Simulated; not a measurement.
**Equation of state of TlI under PBEsol**

```cif
data_structure
_symmetry_space_group_name_H-M 'P 1'
_symmetry_Int_Tables_number 1
_cell_length_a 4.1980
_cell_length_b 4.1980
_cell_length_c 4.1980
_cell_angle_alpha 90.000
_cell_angle_beta 90.000
_cell_angle_gamma 90.000
_cell_volume 73.98
loop_
_atom_site_label
_atom_site_type_symbol
_atom_site_fract_x
_atom_site_fract_y
_atom_site_fract_z
_atom_site_occupancy
Tl1 Tl 0.00000 0.00000 0.00000 1
I1 I 0.50000 0.50000 0.50000 1
```

The cell was scaled at fixed shape and fractions and run with an electronic-structure code, all-electron LAPW, scalar-relativistic; PBEsol, k mesh 6 × 6 × 6 on the cell of 2 atoms, fermi-dirac occupations of 0.05 eV, no spin polarisation, no spin-orbit coupling. Energies are those that the program minimises, any entropy of the smearing included.

| V (Å³/atom) | energy over the lowest row (meV/atom) |
| --- | --- |
| 34.7716 | 0.875 |
| 35.5115 | 0.000 |
| 36.2513 | 1.316 |
| 36.9911 | ? |
| 37.7309 | 9.462 |
| 38.4707 | 15.846 |
| 39.2106 | 23.525 |

Task: Fit the third-order Birch-Murnaghan form, give V0, B0 and B′, and predict the energy left open.

Result: With y = (V0/V)^(2/3), E = E0 + (9 V0 B0/16) [(y - 1)³ B′ + (y - 1)² (6 - 4y)]. Least squares through the rows shown give V0 = 35.4214 Å³/atom, E0 = -0.015 meV, B0 = 23.01 GPa (1 eV/Å³ = 160.218 GPa) and B′ = 5.27, with a largest miss of 0.001 meV. At V = 36.9911 the form with these constants gives 4.547 meV; the run gave 4.549 meV an atom.

Cost: the PBEsol equation of state behind this (2 atoms in its input) took 29 s of wall time on one thread of Intel Xeon Platinum 8488C (Sapphire Rapids). The host was shared with other jobs. The program was a development build.
